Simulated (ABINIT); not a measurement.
InP:

```xyz
4
Lattice="4.1681 0.0000 0.0000 -2.0841 3.6097 0.0000 0.0000 0.0000 6.8400" Properties=species:S:1:pos:R:3 pbc="T T T"
In    0.0000    2.4065    0.0013
In    2.0841    1.2032    3.4213
P     0.0000    2.4065    2.5637
P     2.0841    1.2032    5.9837
```

Measurements of this composition are mostly on another form, of space group No. 216.

Program: ABINIT 10.8.3 (patched build). Alike in all runs: potentials or basis JTH PAW PBE v2.0; no spin polarisation; cell as given; smearing fermi-dirac 0.05 eV. Hardware: 1 thread of Arm Neoverse V1, with other jobs on the host.

Q: Order these runs on this cell by their wall time, lowest first.
A. task single point; level PBE; k mesh 3 × 3 × 2; cutoff (eV) 599; fine-grid cutoff 1197.3 eV; mesh quality coarse
B. task band structure; level SOGGA; k mesh 7 × 7 × 4; cutoff (eV) 599; fine-grid cutoff 1197.3 eV; mesh quality not flagged
C. task single point; level r2SCAN; k mesh 3 × 3 × 2; cutoff (eV) 707; fine-grid cutoff 1306.15 eV; mesh quality coarse

A: A (20 s), C (77 s), B (210 s).

Caveats: some runs use coarse meshes.
